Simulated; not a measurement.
A plane-wave DFT run (scalar-relativistic PAW potentials unless the input names others): input and command.

```yaml
crystal:
  lattice:
    - [1.5667288575, 0.9045513276, 5.9589013495]
    - [-1.5667288575, 0.9045513276, 5.9589013495]
    - [0.0, -1.8091026552, 5.9589013495]
  atoms:
    - { symbol: Mo, position: [0.0100812889, 0.0100812889, -0.0312915016] }
    - { symbol: S, position: [0.7563304588, 0.7563304588, 0.7563304588] }
    - { symbol: S, position: [0.2436695412, 0.2436695412, 0.2436695412] }
basis:
  ecutwfc: 420
kpoints:
  mp_grid: { grid: [18, 18, 18] }
hamiltonian:
  xc: pbe
  dispersion: d3bj
scf:
  occupations: { method: gaussian, width: 0.15 }
  convergence: { dr2_threshold: 0.0 }
  max_iter: 100
output:
  forces: true
  eigenvalues: true
  stress: true
```

```bash
dft run input.yaml --threads 1 --pin off --max-ram 2560MiB --backend cpu --events-out ev --progress --plain --runs-dir out
```

Question: What will the program do with this input?

Answer: The program refuses it, because of an SCF threshold below what rounding errors let most runs reach (scf.convergence.dr2_threshold: not typed → 0.0). Without that key it is accepted.

Abridged log:
```
Error: invalid value for `scf.convergence.dr2_threshold`: must be finite and > 0; got 0 eV
```